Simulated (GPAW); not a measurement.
Input of a GPAW 26.7.0 run:

run.py

```python
from ase import Atoms
from ase.filters import FrechetCellFilter
from ase.io import write
from ase.optimize import BFGS
from ase.units import GPa
from gpaw import GPAW, PW, setup_paths

setup_paths.insert(0, '.')

atoms = Atoms(['Pt', 'Al', 'Al'],
              cell=[[0.0, 2.955, 2.955],
                    [2.955, 0.0, 2.955],
                    [2.955, 2.955, 0.0]],
              scaled_positions=[[0.0, 0.0, 0.0],
                                [0.75, 0.75, 0.75],
                                [0.25, 0.25, 0.25]],
              pbc=True)

calc = GPAW(mode=PW(600),
            xc='PBEsol',
            kpts={'size': (8, 8, 8), 'gamma': True},
            occupations={'name': 'fermi-dirac', 'width': 0.05},
            nbands=23,
            convergence={'density': 1e-05, 'forces': 0.0001},
            maxiter=150,
            txt='gpaw.txt')
atoms.calc = calc
opt = BFGS(FrechetCellFilter(atoms, scalar_pressure=10 * GPa), trajectory='relax.traj', logfile='-')
done = opt.run(fmax=0.02, steps=60)
calc.write('gs.gpw')
write('result.traj', atoms)
print('Converged:', done)
print('Cell:', atoms.cell.cellpar().round(4))
print('Volume:', round(atoms.get_volume(), 4))
print(atoms.get_scaled_positions().round(5))
```

Potentials or basis: PAW data sets generated in the run's folder for this functional, pw.

The run is started by

```sh
$ gpaw-setup -f PBEsol Al Pt
$ OMP_NUM_THREADS=1 python run.py
```

Estimate the relaxed cell.

a = 4.088 Å, b = 4.088 Å, c = 4.088 Å, α = 60.00°, β = 60.00°, γ = 60.00°.

What does it give for the relaxed volume?

16.10 Å³/atom.

Estimate the band gap on the k mesh.

none (metal or under the smearing width).

Final structure:
```
Pt Al
1.0
     0.00000    2.89034    2.89034
     2.89034    0.00000    2.89034
     2.89034    2.89034    0.00000
Pt Al
1 2
Direct
  0.00000 0.00000 0.00000
  0.75000 0.75000 0.75000
  0.25000 0.25000 0.25000
```

Caveat: the real-space grid changes only in steps as the cell moves. Spin-orbit coupling is left out, which matters for the levels of Pt.

Time and hardware: the PBEsol cell relaxation behind this (3 atoms in its input) needed 66 s on one thread of Intel Xeon Platinum 8488C (Sapphire Rapids). The host was shared with other jobs.
